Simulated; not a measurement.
Which element?

Cell vectors (Å):

```
 4.1238  0.0000  0.0000
-2.0619  3.5713  0.0000
 0.0000  0.0000  4.5509
```

```
atom       a       b       c
  Ca  0.0000  0.0000  1.0047
   X  0.6667  0.3333  0.4622
  Si  0.3333  0.6667  0.5655
   H  0.6667  0.3333  0.0743
```

These are results of PBEsol, all-electron LAPW, scalar-relativistic, not measurements. k mesh 10×10×8, fixed occupations.

Harmonic phonons of a crystal by Kohn-Sham DFT at the given cell, standard atomic masses, acoustic sum rule imposed; negative wavenumbers are unstable modes.

```csv
point,q a (r.l.u.),q b (r.l.u.),q c (r.l.u.),branch,phonon wavenumber (cm⁻¹)
Gamma,0,0,0,4,181.8
Gamma,0,0,0,6,184.9
Gamma,0,0,0,7,237.3
Gamma,0,0,0,8,443.6
Gamma,0,0,0,10,749.3
Gamma,0,0,0,12,1184
```

Q: All X atoms are one element. Which one was computed?

A: Al; the crystal is CaAlSiH (P3m1, a database entry that needn't be its stable phase).

Caveats: zone-boundary modes aren't tested; the gap is tiny at this level, and band order or a closed gap can change these values; no LO-TO term at the zone centre.

Run time: the PBEsol phonon run behind this took 13 min of wall time on one thread of Intel Xeon 6975P-C (Granite Rapids), with a peak memory of 1.2 GiB. The host was shared, so the time is rough. The program was a development build.
